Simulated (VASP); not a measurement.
Wanted: the native input for a VASP 6.6.1 run.

```yaml
Task: relaxation of cell and atoms
Functional: PBEsol
Potentials_or_basis: VASP PAW PBE potentials, release 64 (Sn_d, S)
Cutoff: 600 eV
k_mesh: 10 × 10 × 10
Occupations: gaussian, width 0.03 eV
Spin: no spin polarisation
Further_INCAR_settings: ALGO = Normal; EDIFF = 1e-07; IBRION = 2; EDIFFG = -0.005; NSW = 90; ISIF = 3
```

The structure of SnS lies in POSCAR:

```
SnS                                     
1.0
    0.0000000000      2.8727635681      2.8727635681
    2.8727635681     -0.0000000000      2.8727635681
    2.8727635681      2.8727635681      0.0000000000
  Sn              S             
     1     1
Direct
     0.5000000000000000    0.5000000000000000    0.5000000000000000
     0.0000000000000000    0.0000000000000000    0.0000000000000000
```

Measurements of this composition are mostly on another form, of space group No. 62.

One way to write it, as run:

INCAR

```
PREC = Accurate ; ENCUT = 600
EDIFF = 1E-7 ; ISMEAR = 0
SIGMA = 0.03 ; LREAL = False
LASPH = True ; NELM = 80
ALGO = Normal ; ISIF = 3
LWAVE = False ; LCHARG = False
GGA = PS ; IBRION = 2
NSW = 90 ; EDIFFG = -0.005
```

KPOINTS

```
Automatic mesh
0
Gamma
  10 10 10
```

Potentials or basis: VASP PAW PBE potentials, release 64 (Sn_d, S).

Launch:

```bash
$ cat potpaw_PBE.64/Sn_d/POTCAR potpaw_PBE.64/S/POTCAR > POTCAR
$ mpirun -np 1 vasp_std > vasp.out
```

Results of the run:

The pressure after relaxing is 0.0 GPa. The band gap on the k mesh is 0.50 eV, direct.

Caveat: the relaxation stopped at its first step, so nothing moved; the PAW data sets were made with another functional, which shifts forces and pressure a little; spin-orbit coupling is left out, which moves the levels of the heavy elements.

It took 25 s on 1 thread of AMD EPYC 7R13 Processor (Zen 3) (shared host), peak memory 0.16 GiB.
